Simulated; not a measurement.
# TaF3 under changes of volume

One of the cells (14.843 Å³/atom); the others are scaled copies at fixed shape and fractional positions:

```
Ta F
1.0
     3.90120    0.00000    0.00000
     0.00000    3.90120    0.00000
     0.00000    0.00000    3.90120
Ta F
1 3
Direct
  0.00000 0.00000 0.00000
  0.00000 0.00000 0.50000
  0.00000 0.50000 0.00000
  0.50000 0.00000 0.00000
```

| Property | Result |
| --- | --- |
| Program | unnamed code |
| Functional | LDA |
| Potentials or basis | built-in PAW |
| Cutoff | 420 eV (not typed: the program's choice for these potentials) |
| k mesh | 7 × 7 × 7 |
| Occupations | fermi-dirac, width 0.05 eV |
| Spin | no spin polarisation |

```tsv
volume (Å³/atom)	energy over the lowest point (meV/atom)	pressure (GPa)
13.953	180.06	29.2
14.250	130.82	24.2
14.547	90.41	19.7
14.843	?	?
15.140	32.40	12.0
15.437	13.36	8.7
15.734	0.00	5.7
```

Problem. What does the run at 14.843 Å³/atom give?

Solution. Energy over the lowest point 57.95 meV/atom; pressure 15.7 GPa.

Worked out: A Birch-Murnaghan fit of order 3 (a polynomial in V^(-2/3)) to the other rows has no minimum within the range. It gives 57.92 meV/atom at 14.843 Å³/atom, against the run's 57.95, and -dE/dV = 15.6 GPa, against 15.7.

Energies are extrapolated to zero smearing.

Caveats: the PAW data sets come from PBE, with cores solved anew for the run's functional, which leaves a small shift of forces and pressure.

Time and hardware: 7 timed runs behind this (LDA single point; inputs of 4 atoms) took 1.9 to 3.8 s of wall time each (median 2.7 s), on one thread of Intel Xeon at 2.3 GHz. Launch command: `dft run input.yaml --threads 1 --pin off --max-ram 3584MiB --backend cpu --events-out ev --progress --plain --runs-dir out`. The hosts were shared with other jobs. The program was a development build.
